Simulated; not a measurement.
Bi:

```
Bi
1.0
     2.26750    1.30914    3.93800
    -2.26750    1.30914    3.93800
     0.00000   -2.61828    3.93800
Bi
2
Direct
  0.76600 0.76600 0.76600
  0.23400 0.23400 0.23400
```

Base run:

```yaml
Program: an electronic-structure code
Functional: PBE
Potentials_or_basis: all-electron PAW datasets made for the crystal
Cutoff: 260 eV
Density_cutoff: 1040 eV
k_mesh: 7 × 7 × 7
Occupations: fermi-dirac, width 0.05 eV
Spin: no spin polarisation
```

Its results: pressure 2.1 GPa; largest force 0.201 eV/Å.

Problem. After a change of settings the same cell gave: pressure -0.3 GPa; largest force 0.131 eV/Å. Which change was it?
A. functional from PBE to LDA; potentials or basis from all-electron PAW datasets made for the crystal to all-electron LAPW, scalar-relativistic; cutoff from 260 eV to 214 eV; density cutoff from 1040 eV to 858 eV
B. potentials or basis from all-electron PAW datasets made for the crystal to all-electron LAPW, scalar-relativistic; cutoff from 260 eV to 214 eV; density cutoff from 1040 eV to 857 eV
C. functional from PBE to r2SCAN; potentials or basis from all-electron PAW datasets made for the crystal to all-electron LAPW, scalar-relativistic; cutoff from 260 eV to 214 eV; density cutoff from 1040 eV to 857 eV
D. functional from PBE to PBEsol

Solution. D.

PBEsol binds more tightly than PBE, so the same cell stands under less pressure.

Not every run made on this cell is shown here.

Time and hardware: 11 timed runs behind this (inputs of 2 atoms) took 1.2 to 32 s of wall time each (median 28 s), on one thread of various AMD EPYC, Arm Neoverse and Intel Xeon processors. Of these: PBE single point (3 runs), 1.2 to 20 s each; LDA band structure, 29 s; PBE band structure, 29 s; r2SCAN band structure, 32 s. Each time covers all that its run computed. The hosts were shared, and the program was a development build.
